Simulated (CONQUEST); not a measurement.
The system is Sn.

```
CELL_PARAMETERS angstrom
4.57264 0.00000 0.00000
0.00000 4.57264 0.00000
0.00000 0.00000 6.46669
ATOMIC_POSITIONS crystal
Sn 0.00000 0.50000 0.25000
Sn 0.50000 0.00000 0.75000
Sn 0.00000 0.00000 0.50000
Sn 0.50000 0.50000 0.00000
```

This isn't the form of Sn at room conditions, which is tetragonal (white tin).

Base run:

| Property | Result |
| --- | --- |
| Program | CONQUEST 1.3 |
| Functional | PBE |
| Potentials or basis | PseudoDojo NC PBE, DZP, grid cutoff 120 Ha |
| k mesh | 6 × 6 × 4 |
| Occupations | fermi-dirac, width 0.05 eV |
| Spin | no spin polarisation |

Its results: band gap on the k mesh none (metal or under the smearing width); pressure 3.7 GPa.

**Question.** The run is repeated on the same cell with these changes: potentials or basis from PseudoDojo NC PBE, DZP, grid cutoff 120 Ha to PseudoDojo NC PBE, SZP, grid cutoff 120 Ha. What comes out?

**Answer.** Band gap on the k mesh none (metal or under the smearing width); pressure 5.8 GPa.

Caveats: the basis of atomic orbitals isn't converged, which shifts pressures, moduli and gaps; the run breaks the cell's symmetry a little; the box holds several primitive cells, so bands are folded and the points are those of the box's own zone (some runs); the atomic basis is small (some runs).

Of two timed runs behind this (PBE single point), the shorter needed 25 s of wall time and the longer 42 s, on one thread of Intel Xeon 6975P-C (Granite Rapids). Launch command: `Conquest`. The hosts were shared with other jobs, which can slow a run.
